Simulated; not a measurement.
**HgO: how the free axis answers a strain**

HgO, I4/mmm, a = 3.380 Å, c = 4.947 Å. This isn't the usual stable structure of the compound. The program: PBEsol, PAW, 420 eV, Γ-centred 12×12×8 mesh on 4 atoms, Gaussian smearing 0.10 eV; no spin polarisation. Series: biaxial strain in the a-b plane, c and atoms relaxed; x is the strain in per cent. y is the change of c in per cent of 4.947 Å.

```tsv
x (%)	y (%)
-6.0	?
-4.0	7.36
-2.0	3.56
0.0	0.00
2.0	-3.89
4.0	-6.66
6.0	-8.93
```

Problem. Fit y = c1 x + c2 x² to the other rows, say what c1 measures, and predict the missing y.

Solution. Least squares on the rows shown. y = −1.737 x + 0.03459 x². With no stress along c, c1 = −2C13/C33 = -1.737. At −2 the volume would not change at all; a value this near to it means that the crystal resists a change of volume much more than one of shape. With a term in x³ added, the coefficient of x becomes -1.886, 9 % more, which shows how far this figure hangs on the form. At x = -6.0 the fit asked for gives 11.67 %. The run gave 11.84 %, so the fit is 0.17 % too low, within the rms miss on the fitted rows (0.30 %).

Spin–orbit coupling is left out, which can shift energies with elements as heavy as these.

Wall times with 4 atoms in the input, where recorded: PBEsol single point, 11 s; PBEsol cell relaxation (6 runs), 45 to 66 s each. They ran on one thread (processor not recorded). This isn't a like-for-like benchmark. The program was a development build.
